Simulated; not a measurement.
Method: DFT PBE, scalar-relativistic, plane waves, PAW. Settings: cutoff 420 eV, Γ-centred meshes no coarser than 0.19 Å⁻¹ for metals and 0.3 Å⁻¹ for insulators (2π included), Gaussian smearing.

Temperature and zero-point effects are left out. The comparison covers the computed candidates alone. The k mesh leaves about 4 meV/atom of noise in metals. No run is spin-polarised.

3 distinct structures were compared, and 2 of them are shown here.

Which of these relaxed structures of ZnCdS2 is the lowest in energy?
A. Space group P-4m2 (No. 115), tetragonal, a = 3.994 Å, c = 5.750 Å. Around Zn lie 4 S at 2.38 Å; Cd has 4 S at 2.55 Å; S is coordinated by 2 Zn at 2.38 Å and 2 Cd at 2.55 Å.
B. Space group P3m1 (No. 156), trigonal, a = 4.006 Å, c = 6.624 Å. Zn has 4 S at 2.35–2.42 Å; Cd has 4 S at 2.52–2.56 Å; S on Wyckoff site b (1 atom of the primitive cell) has 3 Zn at 2.42 Å and 1 Cd at 2.56 Å; S on Wyckoff site a (1 atom of the primitive cell) is coordinated by 1 Zn at 2.35 Å and 3 Cd at 2.52 Å.

A. The P-4m2 (No. 115) one; the other lies 15 meV/atom higher.

Timing: 7 of the runs behind this (PBE cell relaxation; inputs of 2 to 32 atoms) took 12 s to 3.2 min of wall time each (median 73 s), on 1 to 2 threads of Arm Neoverse V1 (where recorded). Some hosts were shared, and the program was a development build.
